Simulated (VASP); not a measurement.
# AgAu: single point with PBEsol

Crystal: AgAu.

```
Au Ag
1.0
     1.45759    0.84154    4.73064
    -1.45759    0.84154    4.73064
     0.00000   -1.68308    4.73064
Au Ag
1 1
Direct
  0.49194 0.49400 0.51934
  0.00090 0.99419 0.00243
```

The cell comes from a database or a generator and needn't be the stable form of this composition.

The cell isn't the ideal one: atoms moved at random, drawn with an rms of 0.05 Å.

| Quantity | Value |
| --- | --- |
| Program | VASP 6.6.1 |
| Task | single point |
| Functional | PBEsol |
| Potentials or basis | VASP PAW PBE potentials, release 64 (Au, Ag) |
| Cutoff | 520 eV |
| k mesh | 11 × 11 × 11 |
| Occupations | fermi-dirac, width 0.05 eV |
| Spin | no spin polarisation |
| Ladder | free |
| Further INCAR settings | ALGO = Normal; EDIFF = 1e-07; NBANDS = 18 |

```
Pressure               : -4.8 GPa
Largest force          : 0.226 eV/Å
Band gap on the k mesh : none (metal or under the smearing width)
```

Forces on the atoms (eV/Å):
```
Au   0.014  0.040 -0.222
Ag  -0.014 -0.040  0.222
```

Stress tensor (GPa, compression positive):
```
-5.53  0.01 -0.04
 0.01 -5.61 -0.05
-0.04 -0.05 -3.37
```

Levels at points of the mesh, in eV from the Fermi level:
| k point | band 7 | band 8 | band 9 | band 10 | band 11 | band 12 | band 13 | band 14 | band 15 | band 16 |
| --- | --- | --- | --- | --- | --- | --- | --- | --- | --- | --- |
| (0.00, 0.00, 0.00) | -4.64 | -3.48 | -3.47 | -2.39 | -2.38 | -0.65 | 3.30 | 14.36 | 15.25 | 17.13 |

Run time: 6.1 min on 1 thread of AMD EPYC 9R45 96-Core Processor (Zen 5) (shared host), peak memory 0.57 GiB.

Caveat: the PAW data sets were made with another functional, which shifts forces and pressure a little. The run has no spin-orbit coupling, so splittings on Au are missing.
